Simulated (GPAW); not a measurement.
Runs of GPAW 26.7.0 on BaTiO3. It takes space group P4mm (No. 99, tetragonal). The conventional cell has a = 4.000 Å, b = 4.000 Å, c = 4.018 Å, α = 90.00°, β = 90.00°, γ = 90.00°. Ba (site symmetry 4mm) has 12 O at 2.79 to 2.88 Å as nearest neighbours. Ti (site symmetry 4mm) is surrounded by 6 O at 1.89 to 2.13 Å. O (site symmetry 2mm) is surrounded by 2 Ti at 2.00 Å. Around O (site symmetry 4mm) lie 2 Ti at 1.89 to 2.13 Å. 

```tsv
task	level	potentials or basis	spin	cell	k mesh	maxiter	k mesh for the Wannier functions	dis froz max	extra bands	num iter	other keys	gap on the mesh (eV)	pressure (GPa)	relaxed volume (Å³/atom)	largest force (eV/Å)
wannier90	RPBE	the program's PAW data sets (release 1.2.1) made for this functional, pw	off	as given	7 × 7 × 7	50	4 × 4 × 4	3	6	500	several, not listed	(b)	(a)	-	0.21
relaxation of cell and atoms	r2SCAN+D3(BJ)	GPAW PAW data sets (gpaw-data 1.2.1), pw	off	relaxed	4 × 4 × 4	150	-	-	-	-	-	2.22	0.0	12.94	0.01
band structure	WC	PAW data sets generated in the run's folder for this functional, pw	SOC, no magnetisation	as given	4 × 4 × 4	150	-	-	-	-	-	1.75	(c)	-	0.31
relaxation of cell and atoms	RPBE+D4	the program's PAW data sets (release 1.2.1) made for this functional, pw	off	relaxed	4 × 4 × 4	150	-	-	-	-	-	1.85	-0.1	13.33	0.02
```

Alike in all rows: cutoff (eV) 800; smearing fermi-dirac 0.05 eV.

**Question.** Estimate the missing entries.

**Answer.** (a) 8.1; (b) 1.94; (c) -2.3.

Caveats: spin-orbit coupling is left out, which moves the levels of the heavy elements (some runs); the real-space grid changes only in steps as the cell moves (some runs); in doubt: disentanglement not converged (some runs); the mesh misses the band edges, which the band path finds closer together (some runs); the PAW data sets were made with another functional, which shifts forces and pressure a little (some runs); spin-orbit coupling was added after a scalar SCF, so levels and gaps hold it while energy, forces, pressure and moments don't (some runs); this program's spin-orbit splittings come out too wide for heavy elements (some runs).

A k mesh can miss the band edges, and rows without SOC leave out spin-orbit coupling on Ba.

Runs at the PBE level aren't shown here.

Timing: 4 timed runs behind this (inputs of 5 atoms) needed 2.5 to 31 min of wall time each, on one thread of AMD EPYC 7R13 (Zen 3) or Arm Neoverse V1. For example: WC band structure, 2.5 min; RPBE+D4 cell relaxation, 11 min; r2SCAN+D3(BJ) cell relaxation, 31 min. Each time covers all that its run computed. The hosts were shared, so the times are rough.
